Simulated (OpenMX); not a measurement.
Crystal: CrBr2.

```
Br Cr
1.0
     3.74467   -1.83106    0.00000
     3.74467    1.83106    0.00000
    -0.72685    0.00000    6.46595
Br Cr
2 1
Direct
  0.35423 0.35423 0.76677
  0.64577 0.64577 0.23323
  0.00000 0.00000 0.00000
```

The cell is a database's computed one.

- Program: OpenMX 3.8.5
- Task: single point
- Functional: PBE
- Potentials or basis: OpenMX 2013 PBE set, Br7.0-s3p2d2, Cr6.0-s3p2d2, grid cutoff 400 Ry
- k mesh: 9 × 9 × 5
- Occupations: fermi-dirac, width 0.05 eV
- Spin: collinear spin, ferromagnetic start
- Starting moments: [0.0, 0.0, 3.0] μB

On this cell: pressure 0.1 GPa; largest force 0.067 eV/Å; net moment 4.00 μB per cell; site moments Br -0.05; Cr +4.10 μB; band gap on the k mesh 0.48 eV, indirect (least direct gap 0.62 eV).

The same run follows on a disturbed copy (atoms moved at random, drawn with an rms of 0.05 Å):

```
Br Cr
1.0
     3.74467   -1.83106    0.00000
     3.74467    1.83106    0.00000
    -0.72685    0.00000    6.46595
Br Cr
2 1
Direct
  0.34739 0.34846 0.76629
  0.66592 0.64350 0.23111
  0.00809 0.98737 0.99703
```

Q: What changes?

A: The energy moves by +1.9 meV/atom; pressure -0.3 GPa; largest force 0.267 eV/Å; net moment 4.00 μB per cell; site moments Br -0.05; Cr +4.10 μB; band gap on the k mesh 0.41 eV, indirect (least direct gap 0.52 eV).

Forces in eV/Å, atoms in the order of the input:
```
Br  -0.010 -0.174 -0.041
Br  -0.103  0.019 -0.152
Cr   0.115  0.155  0.184
```

Caveats: an odd mesh through Γ misses points on the zone boundary, where band edges often lie; the basis of atomic orbitals isn't converged, which shifts pressures, moduli and gaps; this functional lacks dispersion, which binds the layers, so the pressure and a relaxed spacing across them are unreliable (some runs).

Of two timed runs behind this (PBE single point; inputs of 3 atoms), the shorter took 3.2 min of wall time and the longer 3.4 min, on one thread of Arm Neoverse V1. Launch command: `openmx CrBr2.dat -nt 1 > CrBr2.std`. The hosts were shared with other jobs, which can slow a run.
